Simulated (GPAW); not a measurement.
# TiS2: relaxation of cell and atoms with BLYP+D4

The system is TiS2.

```
Ti S
1.0
     3.41200    0.00000    0.00000
    -1.70600    2.95488    0.00000
     0.00000    0.00000    5.69500
Ti S
1 2
Direct
  0.00000 0.00000 0.00000
  0.66667 0.33333 0.75000
  0.33333 0.66667 0.25000
```

| Item | Value |
| --- | --- |
| Program | GPAW 26.7.0 |
| Task | relaxation of cell and atoms |
| Functional | BLYP |
| Dispersion | D4 |
| Potentials or basis | PAW data sets generated in the run's folder for this functional |
| Cutoff | 600 eV |
| Basis | pw |
| k mesh | 9 × 9 × 5 |
| Occupations | fermi-dirac, width 0.05 eV |
| Spin | no spin polarisation |
| Eigensolver | davidson |
| Maxiter | 150 |
| Optimizer | BFGS |
| Fmax | 0.02 eV/Å |
| Max steps | 60 |
| Convergence | density=1e-05 forces=0.0001 |

```json
{"Relaxed volume": "18.83 Å³/atom", "Relaxed cell": "a = 3.425 Å, b = 3.425 Å, c = 5.561 Å, α = 90.00°, β = 90.00°, γ = 120.00°", "Space group after relaxing (to 0.05 Å)": "P-3m1 (No. 164)", "Energy gained by relaxing": "0.5 meV/atom", "Ionic steps": "7", "Pressure after relaxing": "-0.1 GPa", "Largest force after relaxing": "0.016 eV/Å", "Band gap on the k mesh": "none (metal or under the smearing width)", "Dispersion energy per atom": "-0.594 eV"}
```

Forces in eV/Å, atoms in the order of the input:
```
Ti   0.000  0.000  0.000
S    0.000  0.000  0.016
S    0.000  0.000 -0.016
```

Step by step:
| step | energy change (eV) | largest force (eV/Å) | pressure (GPa) | volume (Å³) |
| --- | --- | --- | --- | --- |
| 1 | 0.0000 | 0.0183 | -0.12 | 57.42 |
| 2 | -0.0002 | 0.0206 | -0.11 | 57.41 |
| 3 | -0.0032 | 0.0733 | -0.12 | 57.03 |
| 4 | -0.0033 | 0.0619 | -0.16 | 57.02 |
| 5 | -0.0021 | 0.0157 | -0.39 | 56.83 |
| 6 | -0.0020 | 0.0217 | -0.35 | 56.76 |
| 7 | -0.0016 | 0.0162 | -0.11 | 56.50 |

Final structure:
```cif
data_structure
_symmetry_space_group_name_H-M 'P 1'
_symmetry_Int_Tables_number 1
_cell_length_a 3.4252
_cell_length_b 3.4252
_cell_length_c 5.5607
_cell_angle_alpha 90.001
_cell_angle_beta 89.999
_cell_angle_gamma 120.000
_cell_volume 56.50
loop_
_atom_site_label
_atom_site_type_symbol
_atom_site_fract_x
_atom_site_fract_y
_atom_site_fract_z
_atom_site_occupancy
Ti1 Ti 0.00000 0.00000 0.00000 1
S1 S 0.66667 0.33333 0.74550 1
S2 S 0.33333 0.66667 0.25450 1
```

Levels at points of the mesh, in eV from the Fermi level:
```csv
k point,band 10,band 11,band 12,band 13,band 14,band 15
"(0.00, 0.00, 0.00)",-0.02,-0.02,0.10,0.43,0.43,0.89
```

It took 6.8 min on 1 thread of Arm Neoverse V1, with other jobs on the host, peak memory 0.58 GiB.

Caveat: the real-space grid changes only in steps as the cell moves; pairwise dispersion overbinds metals, which lowers pressure and volume.
